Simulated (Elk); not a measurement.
**Doping YS through the nuclear charge of S**

The nuclei carry fractional charges, and the cell as many electrons: an alchemical model of alloying.

The cell is held:

```
cell (Å)
  0.0000 2.7437 2.7437
  2.7437 0.0000 2.7437
  2.7437 2.7437 0.0000
atom  nuclear charge  fractional position
  1  39.00  0.5000 0.5000 0.5000
  2  16.00  0.0000 0.0000 0.0000
```

The cell is entry 1539528 of the Crystallography Open Database, unrelaxed.

Computed with Elk 11.2.3 (with local patches); functional PBE, scalar-relativistic. Settings: a Γ-centred 10×10×10 k mesh, Fermi–Dirac smearing of 0.054 eV, R·Kmax = 7.5, lmax = 8, sphere radii Y 2.66, S 2.25 bohr, no spin polarisation. Methods: all-electron APW+lo with Dirac cores.

Elk's basis wasn't converged run by run.

Atom 2 changes charge, and the electrons follow. A fractional atom takes the basis of the next heavier element. The Y 3d5/2 level counts as depth below the Fermi level (valence top where gapped). N(EF) comes from the interpolated density of states, gaps from the mesh and a band path.

```json
{"charges": "16.00 (S)", "gap (eV)": "0.00", "N(EF), interpolated DOS (states/eV/atom)": "0.47", "sphere electrons − Z, atom 2": "-1.177", "interstitial electrons": "3.151", "Y 3d5/2 (eV)": "145.56"}
{"charges": "16.15 (S–Cl)", "gap (eV)": "0.00", "N(EF), interpolated DOS (states/eV/atom)": "0.51", "sphere electrons − Z, atom 2": "?", "interstitial electrons": "3.123", "Y 3d5/2 (eV)": "145.63"}
{"charges": "16.30 (S–Cl)", "gap (eV)": "0.00", "N(EF), interpolated DOS (states/eV/atom)": "0.54", "sphere electrons − Z, atom 2": "-1.135", "interstitial electrons": "3.096", "Y 3d5/2 (eV)": "145.68"}
{"charges": "16.49 (S–Cl)", "gap (eV)": "0.00", "N(EF), interpolated DOS (states/eV/atom)": "0.57", "sphere electrons − Z, atom 2": "-1.112", "interstitial electrons": "3.063", "Y 3d5/2 (eV)": "145.79"}
{"charges": "host + 0.49 e on a uniform background", "gap (eV)": "0.00", "N(EF), interpolated DOS (states/eV/atom)": "?", "sphere electrons − Z, atom 2": "-1.104", "interstitial electrons": "3.392", "Y 3d5/2 (eV)": "145.66"}
```

Question: Fill in "sphere electrons − Z, atom 2" for the row "16.15 (S–Cl)".

Answer: -1.155.

Question: Give the missing entry: row "host + 0.49 e on a uniform background", column "N(EF), interpolated DOS (states/eV/atom)".

Answer: 0.56.

Question: Test the rigid-band picture on the row 16.15 (S–Cl).

Answer: It adds 0.15 electrons a cell. With a mean N(EF) of 0.98 states/eV a cell, rigid bands would move the Fermi level by +0.15 eV. The Y 3d5/2 level deepens by +0.07 eV. The two needn't agree, since the added charge also shifts the potential at the watched atom.

Time and hardware: 5 timed runs behind this (inputs of 2 atoms) took 28 s of wall time each, on one thread of Arm Neoverse N1. Launch command: `OMP_NUM_THREADS=1 elk`. The machines were shared with other jobs, which can slow a run.
